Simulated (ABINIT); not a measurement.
The system is TlBr.

```
CELL_PARAMETERS angstrom
3.98000 0.00000 0.00000
0.00000 3.98000 0.00000
0.00000 0.00000 3.98000
ATOMIC_POSITIONS crystal
Tl 0.00000 0.00000 0.00000
Br 0.50000 0.50000 0.50000
```

Program: ABINIT 10.8.3 (patched build). Alike in all runs: no spin polarisation; cell as given; cutoff (eV) 463; smearing fermi-dirac 0.05 eV. Hardware: 1 thread of Arm Neoverse V1, on a shared host.

Q: Order these runs on this cell by their wall time, lowest first.
A. task single point; level LDA; potentials or basis JTH PAW LDA v2.0; k mesh 3 × 3 × 3; mesh quality coarse
B. task band structure; level BP86; potentials or basis JTH PAW PBE v2.0; k mesh 7 × 7 × 7; mesh quality not flagged
C. task single point; level PBEsol; potentials or basis JTH PAW PBE v2.0; k mesh 6 × 6 × 6; mesh quality not flagged
D. task single point; level PBEsol; potentials or basis JTH PAW PBE v2.0; k mesh 3 × 3 × 3; mesh quality coarse

A: A (3.8 s), D (10 s), C (20 s), B (49 s).

Caveats: some runs use coarse meshes.
